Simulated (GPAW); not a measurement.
The system is NbB2.

```
Nb B
1.0
     3.08600    0.00000    0.00000
    -1.54300    2.67255    0.00000
     0.00000    0.00000    3.30600
Nb B
1 2
Direct
  0.00000 0.00000 0.00000
  0.66667 0.33333 0.50000
  0.33333 0.66667 0.50000
```

Base run:

- Program: GPAW 26.7.0
- Functional: LDA
- Potentials or basis: the program's PAW data sets (release 1.2.1) made for this functional
- Cutoff: 800 eV
- Basis: pw
- k mesh: 10 × 10 × 8
- Occupations: fermi-dirac, width 0.05 eV
- Spin: no spin polarisation

Its results: pressure -6.7 GPa.

Problem. After a change of settings the same cell gave: pressure -1.2 GPa. Which change was it?
A. potentials or basis from the program's PAW data sets (release 1.2.1) made for this functional to PAW data sets generated in the run's folder for this functional
B. potentials or basis from the program's PAW data sets (release 1.2.1) made for this functional to the program's PAW data sets (release 1.2.1) made for this functional, other valence; valence electrons from 19 to 11
C. potentials or basis from the program's PAW data sets (release 1.2.1) made for this functional to JTH PAW 2.0, LDA

Solution. B.

Runs at the PBE level aren't shown here.

Run times: 4 timed runs behind this (LDA band structure; inputs of 3 atoms) took 75 to 88 s of wall time each, on one thread of Arm Neoverse V1. The hosts were shared, so the times are rough.
